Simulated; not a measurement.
# InTe (Fm-3m): a series of runs

Aim: see how the results for InTe move with the level of theory and the settings. Levels: PBE, PBE+D3(BJ), PBE+D4, PBEsol+D3(BJ). Tasks: single point, relaxation of cell and atoms.

Everything below comes from runs of the program. Logs are shortened: lines on timing, memory, paths and dates and some standing lists are left out, and cuts for length are marked.

## (1) Starting point

Symmetry: Fm-3m, No. 225, cubic system. Conventional cell: a = 6.160 Å, b = 6.160 Å, c = 6.160 Å, α = 90.00°, β = 90.00°, γ = 90.00°. Te (site symmetry m-3m) is surrounded by 6 In at 3.08 Å. In (site symmetry m-3m) is surrounded by 6 Te at 3.08 Å.

## (2) Single point, PBE

input.yaml reads:

```yaml
crystal:
  lattice:
    - [0.0, 3.08, 3.08]
    - [3.08, 0.0, 3.08]
    - [3.08, 3.08, 0.0]
  atoms:
    - { symbol: Te, position: [0.5, 0.5, 0.5] }
    - { symbol: In, position: [0.0, 0.0, 0.0] }
hamiltonian:
  xc: pbe
  pseudopotentials: { kind: paw }
kpoints:
  mp_grid: { grid: [8, 8, 8] }
scf:
  occupations: { method: gaussian, width: 0.027 }
output:
  forces: true
  stress: true
  eigenvalues: true
```

Potentials or basis: built-in PAW.

Launch:

```console
$ dft run input.yaml --threads 2 --pin off --max-ram 5632MiB --backend cpu --events-out ev --progress --plain --runs-dir out
```

Output:

```text
Warning: RAYON_NUM_THREADS=2 ignored (pool sized by the plan → 2); use --threads N
Engine: dft, aarch64-unknown-linux-gnu
Pseudopotentials: kind: paw
Pseudopotential: Te, paw, valence charge 16, recommended cutoff 420 eV (normal), Te.paw
Pseudopotential: In, paw, valence charge 13, recommended cutoff 420 eV (normal), In.paw
Functional definition: PBE
  parameter kappa = 0.804
  parameter beta = 0.06672455060314922
  exchange = pbe_x(kappa = kappa, mu = beta*pi^2/3)
  correlation = pbe_c(beta = beta)
Crystal: 2 atoms, lattice volume = 58.436 Å³
Basis set: ecut = 420 eV, 1139 PW (Γ), exchange–correlation on 60×60×60 points (8 copies of the dense FFT grid, shifted against one another)
Bands: 19, of which v1, the nominal top of the filled ones, is band 15 counted from 1 (14 counted from 0)
Symmetry: 48 space group operations
Space group: Fm-3m (ITA 225), of the structure as read, at distance tolerance 3.9e-5 Å
k-points: 29 of 512
Non-local potential: Te, projectors of the file, l = 0: 2, l = 1: 2, l = 2: 2, l = 3: 2
Non-local potential: In, projectors of the file, l = 0: 2, l = 1: 2, l = 2: 2, l = 3: 2
PAW form: soft (Blöchl's): semilocal exchange-correlation on the pseudo side does not see the compensation charge
PAW one-centre angular grid: Te, 590 points (default); XC on 64 Gauss nodes
PAW one-centre angular grid: In, 590 points (default); XC on 64 Gauss nodes
Initial density: superposition of atomic densities (neutral atoms: chi_scale 0, normalization atom), corrected by the library's trained network
Initial wavefunctions: pseudopotential atomic-orbital guess
Functional: x = pbe(κ = 0.804, μ = 0.2195149727645171), c = pbe(β = 0.06672455060314922)
SCF iter   1: F=—  HF=-12578.346860 eV  |F-HF|=—  |Δ(HF+E_count)|=         —  Δρ=9.02e-4  dr2=4.43e-4  ethr=1.77e-3  ⟨swp⟩=6.4  Hψ=2937  notcnv=0
preconditioner: auto → none  [insulator: Δε(μ)=0.113 eV  Ē_g=14.381 eV  σ=0.027 eV  W_gap=0.58  n_scr=14 (ndim 8)  ℏωp=21.2 eV  f_vac=0.009  D(μ)=3.79/eV (n_scr^D=50)  ε∞_Penn≈3.2]
SCF iter   2: F=—  HF=-12578.345457 eV  |F-HF|=—  |Δ(HF+E_count)|=   1.40e-3  Δρ=4.64e-4  dr2=1.38e-4  ethr=1.53e-6  ⟨swp⟩=2.2  Hψ=1291  notcnv=0
SCF iter   3: F=—  HF=-12578.345499 eV  |F-HF|=—  |Δ(HF+E_count)|=   4.19e-5  Δρ=1.99e-4  dr2=1.35e-5  ethr=4.77e-7  ⟨swp⟩=2.0  Hψ=816  notcnv=0
SCF iter   4: F=—  HF=-12578.345522 eV  |F-HF|=—  |Δ(HF+E_count)|=   2.25e-5  Δρ=9.45e-5  dr2=3.43e-6  ethr=4.67e-8  ⟨swp⟩=2.0  Hψ=671  notcnv=0
SCF iter   5: F=—  HF=-12578.345522 eV  |F-HF|=—  |Δ(HF+E_count)|=   3.46e-7  Δρ=1.63e-5  dr2=2.08e-7  ethr=1.18e-8  ⟨swp⟩=2.0  Hψ=961  notcnv=0
SCF iter   6: F=-12578.345522 eV  HF=-12578.345522 eV  |F-HF|=3.31e-9  |Δ(HF+E_count)|=   1.04e-7  Δρ=4.03e-6  dr2=6.49e-9  ethr=3.45e-10  ⟨swp⟩=6.9  Hψ=2564  notcnv=0
SCF 1 converged in 6 iterations: F = -12578.345522 eV  dr2 = 6.49e-9
SCF converged after 6 iterations
Free energy (F): -12578.345522 eV
Harris-Foulkes:  -12578.345522 eV  (|F-HF|=3.31e-9)
Internal energy: -12578.344156 eV  (E = F + TS)
E sigma→0 (E₀):  -12578.344839 eV
Entropy (-TS):   -0.001366 eV (-0.683 meV/atom)
Fermi energy:    10.040338 eV
--- Per-component energies (eV) ---
  E_band       = -276.659306
  E_kinetic    = 422.843691
  E_local      = -2317.870442  (includes V_loc(G=0)·N_el)
  E_nonlocal   = 56.694370
  E_hartree    = 1223.343576
  E_xc         = -340.351983
  E_vxc        = -204.297210  (∫ρ·V_xc dr)
  E_paw        = -8815.662301  (= ΣΔE_a)
  E_vpaw       = -680.721880  (= ΣTr[D̂ρ^β])
  E_aug_tail   = -0.000139  (compensation charges beyond the density's cutoff)
  E_ewald      = -2807.340929
  E_smearing   = -0.001366  (= −TS)
  E_closure    = 0.000000  (closes the sum)
  Σ components = -12578.345522   (vs F -12578.345522, Δ=0.00e0)
--- Forces (eV/Å), atoms counted from 1 ---
  atom   1  Te     0.00000000     0.00000000     0.00000000
  atom   2  In    -0.00000000     0.00000000    -0.00000000
  max |Σ_I F_I| component: 2.29e-29 eV/Å
--- Stress (GPa, compression-positive) ---
        3.023616      -0.000000       0.000000
        0.000000       3.023616       0.000000
       -0.000000      -0.000000       3.023616
  P = ⅓ Tr σ = 3.0236 GPa (30.236 kbar)
--- Band table (eV; the first three rows and the last of 29) ---
  k-point 0: bands = ["-27.1223", "-27.1223", "-27.1192", "-27.1192", "-27.1192", "-4.8062", "-4.8062", "-4.7845", "-4.7845", "-4.7845", "-2.7169", "7.7004", "8.2748", "8.2748", "8.2748", "15.2339", "15.2339", "15.2339", "15.4780"]
  k-point 1: bands = ["-27.1222", "-27.1222", "-27.1192", "-27.1191", "-27.1191", "-4.8105", "-4.8105", "-4.7845", "-4.7811", "-4.7811", "-2.5879", "6.2761", "8.2950", "8.2950", "9.5146", "14.1911", "14.3236", "14.3236", "15.5875"]
  k-point 2: bands = ["-27.1221", "-27.1221", "-27.1190", "-27.1188", "-27.1188", "-4.8222", "-4.8222", "-4.7850", "-4.7715", "-4.7715", "-2.2318", "4.6815", "8.3637", "8.3637", "10.5056", "13.0890", "13.0971", "13.0971", "15.9534"]
  k-point 28: bands = ["-27.1225", "-27.1217", "-27.1186", "-27.1186", "-27.1175", "-4.9473", "-4.8156", "-4.7745", "-4.7745", "-4.7423", "-0.9406", "4.4148", "5.4680", "5.4680", "10.2408", "12.4986", "15.2288", "15.2288", "18.0636"]
```

Run time: 0.82 s. Hardware: 2 threads of Arm Neoverse V2, shared host; peak memory 0.33 GiB.

What came out:

| Item | Value |
| --- | --- |
| Free energy | -12578.3455 eV |
| Pressure | 3.0 GPa |
| Band gap on the k mesh | none (metal or under the smearing width) |

Levels at points of the mesh, in eV from the Fermi level:
```csv
k point,band 11,band 12,band 13,band 14,band 15,band 16,band 17,band 18
"(0.00, 0.00, 0.00)",-12.76,-2.34,-1.77,-1.77,-1.77,5.19,5.19,5.19
"(0.00, 0.00, -0.50)",-11.58,-7.12,-1.51,-1.51,1.01,1.83,1.83,2.00
"(0.00, -0.50, -0.50)",-10.97,-5.39,-4.13,-3.41,-3.41,2.64,6.78,6.78
```

## (3) Single point, PBE

Edit input.yaml of step 2 so:

```diff
@@ -14,3 +14,3 @@
 scf:
-  occupations: { method: gaussian, width: 0.027 }
+  occupations: { method: gaussian, width: 0.028 }
 output:
```

Potentials or basis: built-in PAW.

Launch:

```console
$ dft run input.yaml --threads 2 --pin off --max-ram 5632MiB --backend cpu --events-out ev --progress --plain --runs-dir out
```

Output:

```text
Warning: RAYON_NUM_THREADS=2 ignored (pool sized by the plan → 2); use --threads N
Engine: dft, aarch64-unknown-linux-gnu
Pseudopotentials: kind: paw
Pseudopotential: Te, paw, valence charge 16, recommended cutoff 420 eV (normal), Te.paw
Pseudopotential: In, paw, valence charge 13, recommended cutoff 420 eV (normal), In.paw
Functional definition: PBE
  parameter kappa = 0.804
  parameter beta = 0.06672455060314922
  exchange = pbe_x(kappa = kappa, mu = beta*pi^2/3)
  correlation = pbe_c(beta = beta)
Crystal: 2 atoms, lattice volume = 58.436 Å³
Basis set: ecut = 420 eV, 1139 PW (Γ), exchange–correlation on 60×60×60 points (8 copies of the dense FFT grid, shifted against one another)
Bands: 19, of which v1, the nominal top of the filled ones, is band 15 counted from 1 (14 counted from 0)
Symmetry: 48 space group operations
Space group: Fm-3m (ITA 225), of the structure as read, at distance tolerance 3.9e-5 Å
k-points: 29 of 512
Non-local potential: Te, projectors of the file, l = 0: 2, l = 1: 2, l = 2: 2, l = 3: 2
Non-local potential: In, projectors of the file, l = 0: 2, l = 1: 2, l = 2: 2, l = 3: 2
PAW form: soft (Blöchl's): semilocal exchange-correlation on the pseudo side does not see the compensation charge
PAW one-centre angular grid: Te, 590 points (default); XC on 64 Gauss nodes
PAW one-centre angular grid: In, 590 points (default); XC on 64 Gauss nodes
Initial density: superposition of atomic densities (neutral atoms: chi_scale 0, normalization atom), corrected by the library's trained network
Initial wavefunctions: pseudopotential atomic-orbital guess
Functional: x = pbe(κ = 0.804, μ = 0.2195149727645171), c = pbe(β = 0.06672455060314922)
SCF iter   1: F=—  HF=-12578.346912 eV  |F-HF|=—  |Δ(HF+E_count)|=         —  Δρ=9.03e-4  dr2=4.44e-4  ethr=1.77e-3  ⟨swp⟩=6.5  Hψ=2935  notcnv=0
preconditioner: auto → none  [insulator: Δε(μ)=0.113 eV  Ē_g=14.381 eV  σ=0.028 eV  W_gap=0.58  n_scr=14 (ndim 8)  ℏωp=21.2 eV  f_vac=0.009  D(μ)=3.66/eV (n_scr^D=26)  ε∞_Penn≈3.2]
SCF iter   2: F=—  HF=-12578.345508 eV  |F-HF|=—  |Δ(HF+E_count)|=   1.40e-3  Δρ=4.64e-4  dr2=1.38e-4  ethr=1.53e-6  ⟨swp⟩=2.2  Hψ=1295  notcnv=0
SCF iter   3: F=—  HF=-12578.345550 eV  |F-HF|=—  |Δ(HF+E_count)|=   4.22e-5  Δρ=1.99e-4  dr2=1.36e-5  ethr=4.77e-7  ⟨swp⟩=2.0  Hψ=816  notcnv=0
SCF iter   4: F=—  HF=-12578.345572 eV  |F-HF|=—  |Δ(HF+E_count)|=   2.20e-5  Δρ=9.45e-5  dr2=3.43e-6  ethr=4.67e-8  ⟨swp⟩=2.0  Hψ=671  notcnv=0
SCF iter   5: F=—  HF=-12578.345573 eV  |F-HF|=—  |Δ(HF+E_count)|=   3.51e-7  Δρ=1.64e-5  dr2=2.09e-7  ethr=1.18e-8  ⟨swp⟩=2.0  Hψ=961  notcnv=0
SCF iter   6: F=-12578.345573 eV  HF=-12578.345573 eV  |F-HF|=3.53e-9  |Δ(HF+E_count)|=   1.05e-7  Δρ=4.09e-6  dr2=6.69e-9  ethr=3.45e-10  ⟨swp⟩=6.9  Hψ=2561  notcnv=0
SCF 1 converged in 6 iterations: F = -12578.345573 eV  dr2 = 6.69e-9
SCF converged after 6 iterations
Free energy (F): -12578.345573 eV
Harris-Foulkes:  -12578.345573 eV  (|F-HF|=3.53e-9)
Internal energy: -12578.344154 eV  (E = F + TS)
E sigma→0 (E₀):  -12578.344863 eV
Entropy (-TS):   -0.001418 eV (-0.709 meV/atom)
Fermi energy:    10.039952 eV
--- Per-component energies (eV) ---
  E_band       = -276.660038
  E_kinetic    = 422.843445
  E_local      = -2317.869443  (includes V_loc(G=0)·N_el)
  E_nonlocal   = 56.694365
  E_hartree    = 1223.342845
  E_xc         = -340.351813
  E_vxc        = -204.297012  (∫ρ·V_xc dr)
  E_paw        = -8815.662484  (= ΣΔE_a)
  E_vpaw       = -680.722179  (= ΣTr[D̂ρ^β])
  E_aug_tail   = -0.000139  (compensation charges beyond the density's cutoff)
  E_ewald      = -2807.340929
  E_smearing   = -0.001418  (= −TS)
  E_closure    = -0.000000  (closes the sum)
  Σ components = -12578.345573   (vs F -12578.345573, Δ=0.00e0)
--- Forces (eV/Å), atoms counted from 1 ---
  atom   1  Te     0.00000000    -0.00000000    -0.00000000
  atom   2  In    -0.00000000    -0.00000000     0.00000000
  max |Σ_I F_I| component: 3.96e-29 eV/Å
--- Stress (GPa, compression-positive) ---
        3.022683       0.000000       0.000000
        0.000000       3.022683       0.000000
       -0.000000      -0.000000       3.022683
  P = ⅓ Tr σ = 3.0227 GPa (30.227 kbar)
--- Band table (eV; the first three rows and the last of 29) ---
  k-point 0: bands = ["-27.1224", "-27.1224", "-27.1193", "-27.1193", "-27.1193", "-4.8061", "-4.8061", "-4.7844", "-4.7844", "-4.7844", "-2.7169", "7.7004", "8.2748", "8.2748", "8.2748", "15.2339", "15.2339", "15.2339", "15.4780"]
  k-point 1: bands = ["-27.1223", "-27.1223", "-27.1193", "-27.1192", "-27.1192", "-4.8104", "-4.8104", "-4.7845", "-4.7811", "-4.7811", "-2.5879", "6.2761", "8.2950", "8.2950", "9.5146", "14.1911", "14.3236", "14.3236", "15.5875"]
  k-point 2: bands = ["-27.1222", "-27.1222", "-27.1191", "-27.1189", "-27.1189", "-4.8222", "-4.8222", "-4.7850", "-4.7715", "-4.7715", "-2.2318", "4.6815", "8.3637", "8.3637", "10.5056", "13.0890", "13.0971", "13.0971", "15.9534"]
  k-point 28: bands = ["-27.1226", "-27.1218", "-27.1187", "-27.1187", "-27.1176", "-4.9473", "-4.8156", "-4.7744", "-4.7744", "-4.7422", "-0.9407", "4.4148", "5.4680", "5.4680", "10.2408", "12.4986", "15.2288", "15.2288", "18.0635"]
```

Run time: 0.83 s. Hardware: 2 threads of Arm Neoverse V2, shared host; peak memory 0.33 GiB.

What came out:

| Property | Result |
| --- | --- |
| Free energy | -12578.3456 eV |
| Pressure | 3.0 GPa |
| Band gap on the k mesh | none (metal or under the smearing width) |

Levels at points of the mesh, in eV from the Fermi level:
```
             k point  band 12  band 13  band 14  band 15  band 16  band 17
  (0.00, 0.00, 0.00)    -2.34    -1.77    -1.77    -1.77     5.19     5.19
 (0.00, 0.00, -0.50)    -7.12    -1.51    -1.51     1.01     1.83     1.83
(0.00, -0.50, -0.50)    -5.39    -4.13    -3.41    -3.41     2.64     6.78
```

## (4) Relaxation of cell and atoms, PBE+D3(BJ)

Edit input.yaml of step 3 so:

```diff
@@ -11,2 +11,3 @@
   pseudopotentials: { kind: paw }
+  dispersion: d3bj
 kpoints:
@@ -14,3 +15,3 @@
 scf:
-  occupations: { method: gaussian, width: 0.028 }
+  occupations: { method: fermi_dirac, width: 0.05 }
 output:
@@ -18,2 +19,5 @@
   stress: true
-  eigenvalues: true
+relax:
+  f_tol: 0.01
+  max_steps: 40
+  cell: { stress_tol: 0.05 }
```

Potentials or basis: built-in PAW.

Launch:

```console
$ dft run input.yaml --threads 2 --pin off --max-ram 5632MiB --backend cpu --events-out ev --progress --plain --runs-dir out
```

Output:

```text
Warning: RAYON_NUM_THREADS=2 ignored (pool sized by the plan → 2); use --threads N
Engine: dft, aarch64-unknown-linux-gnu
Pseudopotentials: kind: paw
Pseudopotential: Te, paw, valence charge 16, recommended cutoff 420 eV (normal), Te.paw
Pseudopotential: In, paw, valence charge 13, recommended cutoff 420 eV (normal), In.paw
Functional definition: PBE
  parameter kappa = 0.804
  parameter beta = 0.06672455060314922
  exchange = pbe_x(kappa = kappa, mu = beta*pi^2/3)
  correlation = pbe_c(beta = beta)
Crystal: 2 atoms, lattice volume = 58.436 Å³
Basis set: ecut = 420 eV, 1139 PW (Γ), exchange–correlation on 60×60×60 points (8 copies of the dense FFT grid, shifted against one another)
Bands: 19, of which v1, the nominal top of the filled ones, is band 15 counted from 1 (14 counted from 0)
Symmetry: 48 space group operations
Space group: Fm-3m (ITA 225), of the structure as read, at distance tolerance 3.9e-5 Å
k-points: 29 of 512
Non-local potential: Te, projectors of the file, l = 0: 2, l = 1: 2, l = 2: 2, l = 3: 2
Non-local potential: In, projectors of the file, l = 0: 2, l = 1: 2, l = 2: 2, l = 3: 2
PAW form: soft (Blöchl's): semilocal exchange-correlation on the pseudo side does not see the compensation charge
PAW one-centre angular grid: Te, 590 points (default); XC on 64 Gauss nodes
PAW one-centre angular grid: In, 590 points (default); XC on 64 Gauss nodes
Initial density: superposition of atomic densities (neutral atoms: chi_scale 0, normalization atom), corrected by the library's trained network
Initial wavefunctions: pseudopotential atomic-orbital guess
Functional: x = pbe(κ = 0.804, μ = 0.2195149727645171), c = pbe(β = 0.06672455060314922)
SCF iter   1: F=—  HF=-12579.150145 eV  |F-HF|=—  |Δ(HF+E_count)|=         —  Δρ=8.90e-4  dr2=4.08e-4  ethr=1.77e-3  ⟨swp⟩=6.2  Hψ=2874  notcnv=0
preconditioner: auto → Kerker (q_TF=auto, 2.428 Å⁻¹)  [metal: Δε(μ)=0.113 eV  Ē_g=14.381 eV  σ=0.050 eV  W_gap=0.49  n_scr=14 (ndim 8)  ℏωp=21.2 eV  f_vac=0.009  D(μ)=1.36/eV (n_scr^D=14)]
SCF iter   2: F=—  HF=-12579.148743 eV  |F-HF|=—  |Δ(HF+E_count)|=   1.40e-3  Δρ=5.94e-4  dr2=3.24e-4  ethr=1.41e-6  ⟨swp⟩=2.2  Hψ=1227  notcnv=0
SCF iter   3: F=—  HF=-12579.148783 eV  |F-HF|=—  |Δ(HF+E_count)|=   4.01e-5  Δρ=2.98e-4  dr2=8.51e-5  ethr=1.12e-6  ⟨swp⟩=2.4  Hψ=839  notcnv=0
SCF iter   4: F=—  HF=-12579.148823 eV  |F-HF|=—  |Δ(HF+E_count)|=   4.01e-5  Δρ=1.71e-4  dr2=1.22e-5  ethr=2.94e-7  ⟨swp⟩=3.0  Hψ=873  notcnv=0
SCF iter   5: F=—  HF=-12579.148820 eV  |F-HF|=—  |Δ(HF+E_count)|=   2.48e-6  Δρ=6.40e-5  dr2=1.86e-6  ethr=4.21e-8  ⟨swp⟩=2.5  Hψ=951  notcnv=0
SCF iter   6: F=-12579.148821 eV  HF=-12579.148821 eV  |F-HF|=6.28e-9  |Δ(HF+E_count)|=   9.42e-8  Δρ=8.47e-6  dr2=4.78e-8  ethr=3.45e-10  ⟨swp⟩=3.8  Hψ=2367  notcnv=0
[... 31 lines left out ...]
SCF iter   4: F=—  HF=-12579.151064 eV  |F-HF|=—  |Δ(HF+E_count)|=   2.25e-7  Δρ=1.79e-6  dr2=1.68e-9  ethr=2.01e-11  ⟨swp⟩=2.0  Hψ=643  notcnv=0
SCF iter   5: F=—  HF=-12579.151064 eV  |F-HF|=—  |Δ(HF+E_count)|=   1.74e-8  Δρ=2.25e-7  dr2=2.05e-11  ethr=5.79e-12  ⟨swp⟩=2.4  Hψ=777  notcnv=0
SCF iter   6: F=-12579.151064 eV  HF=-12579.151064 eV  |F-HF|=1.82e-12  |Δ(HF+E_count)|=  6.55e-11  Δρ=4.92e-8  dr2=1.77e-12  ethr=1.00e-12  ⟨swp⟩=6.0  Hψ=2351  notcnv=0
SCF 4 converged in 6 iterations: F = -12579.151064 eV  dr2 = 1.77e-12
relax step   4: F+E_penalty+E_count = -12579.15106373 eV  Δ(F+E_penalty+E_count) = -2.169e-4 eV  max|allowed force component| = 6.968e-30 eV/Å  Δτ_max = 0.0000 Å  P = -0.009 GPa  Ω = 59.399 Å³  stress off target by 8.79e-3 GPa  SCF on the basis re-selected at this cell (its energy is not comparable with the rows above)  (6 SCF iters)
basis re-selected at this cell: Δ(F+E_penalty+E_count) = -2.169e-4 eV, ΔP = -0.001 GPa vs the last step (what re-selecting the basis moved, of the pressure what is left beyond the Pulay correction that the steps carried, after the strain that the cell walked since its last selection, with what the two solves' SCF thresholds leave and, on support functions, any second-order correction that the steps lacked; it is no measure of the basis error at this ecutwfc). This SCF's stress stands 8.79e-3 GPa from its target on what of the cell is left free (relax.cell.stress_tol is 5.00e-2 GPa) and its largest allowed force component is 6.97e-30 eV/Å (relax.f_tol is 1.00e-2 eV/Å): within both
SCF converged after 6 iterations
Free energy (F): -12579.151064 eV
Harris-Foulkes:  -12579.151064 eV  (|F-HF|=1.82e-12)
Internal energy: -12579.140045 eV  (E = F + TS)
E sigma→0 (E₀):  -12579.145554 eV
Entropy (-TS):   -0.011019 eV (-5.509 meV/atom)
Fermi energy:    9.748458 eV
--- Per-component energies (eV) ---
  E_band       = -282.807471
  E_kinetic    = 422.408611
  E_local      = -2341.938235  (includes V_loc(G=0)·N_el)
  E_nonlocal   = 56.667030
  E_hartree    = 1232.371088
  E_xc         = -340.142159
  E_vxc        = -204.007182  (∫ρ·V_xc dr)
  E_paw        = -8815.630381  (= ΣΔE_a)
  E_vpaw       = -680.679740  (= ΣTr[D̂ρ^β])
  E_aug_tail   = -0.000123  (compensation charges beyond the density's cutoff)
  E_ewald      = -2792.092271
  E_disp       = -0.783604  (pairwise vdW)
  E_smearing   = -0.011019  (= −TS)
  E_closure    = -0.000000  (closes the sum)
  Σ components = -12579.151064   (vs F -12579.151064, Δ=0.00e0)
--- Forces (eV/Å), atoms counted from 1 ---
  atom   1  Te     0.00000000     0.00000000     0.00000000
  atom   2  In    -0.00000000     0.00000000     0.00000000
  max |Σ_I F_I| component: 1.13e-29 eV/Å
--- Stress (GPa, compression-positive) ---
       -0.008795       0.000000      -0.000000
        0.000000      -0.008795      -0.000000
        0.000000      -0.000000      -0.008795
  P = ⅓ Tr σ = -0.0088 GPa (-0.088 kbar)
--- Relaxed structure (3 steps of the walk, 3 accepted, 1 SCFs on fresh bases) ---
  F+E_penalty+E_count = -12579.15106373 eV   max|allowed force component| = 6.968e-30 eV/Å   (the final SCF, on the basis selected at the relaxed cell)
  cell:  # Å, volume = 59.3989 Å³
    - [1.019074406579118e-34, 3.096821029129979, 3.096821029129979]
    - [3.096821029129979, 9.424983857653157e-35, 3.096821029129979]
    - [3.096821029129979, 3.096821029129979, -5.861132241033611e-35]
  atoms:
    - { symbol: Te, position: [0.5, 0.5, 0.5] }
    - { symbol: In, position: [4.396654195316985e-36, -2.1169075755416025e-36, -4.0709761067777725e-36] }
```

It took 2.7 s on 2 threads of Arm Neoverse V2, shared host; peak memory 0.35 GiB.

Results:

| Item | Value |
| --- | --- |
| Free energy | -12579.1511 eV |
| Relaxed volume | 29.70 Å³/atom |
| Relaxed cell | a = 4.380 Å, b = 4.380 Å, c = 4.380 Å, α = 60.00°, β = 60.00°, γ = 60.00° |
| Space group after relaxing (to 0.05 Å) | Fm-3m (No. 225) |
| Energy gained by relaxing | 1.1 meV/atom |
| Ionic steps | 4 |
| Pressure after relaxing | 0.0 GPa |

Step by step:
| step | energy change (eV) | largest force (eV/Å) | volume (Å³) |
| --- | --- | --- | --- |
| 1 | 0.0000 | 0.0000 | 58.44 |
| 2 | -0.0017 | 0.0000 | 59.73 |
| 3 | -0.0020 | 0.0000 | 59.40 |
| 4 | -0.0022 | 0.0000 | 59.40 |

Final structure:
```yaml
crystal:
  lattice:
    - [0.00000, 3.09682, 3.09682]
    - [3.09682, 0.00000, 3.09682]
    - [3.09682, 3.09682, 0.00000]
  atoms:
    - { symbol: Te, position: [0.50000, 0.50000, 0.50000] }
    - { symbol: In, position: [0.00000, 0.00000, 0.00000] }
```

Caveat: the plane-wave basis is chosen anew once the cell has moved, so the energies of steps on either side of that aren't comparable. Zero-point motion and thermal expansion aren't in these numbers.

(Part 1 of 2 ends here.)
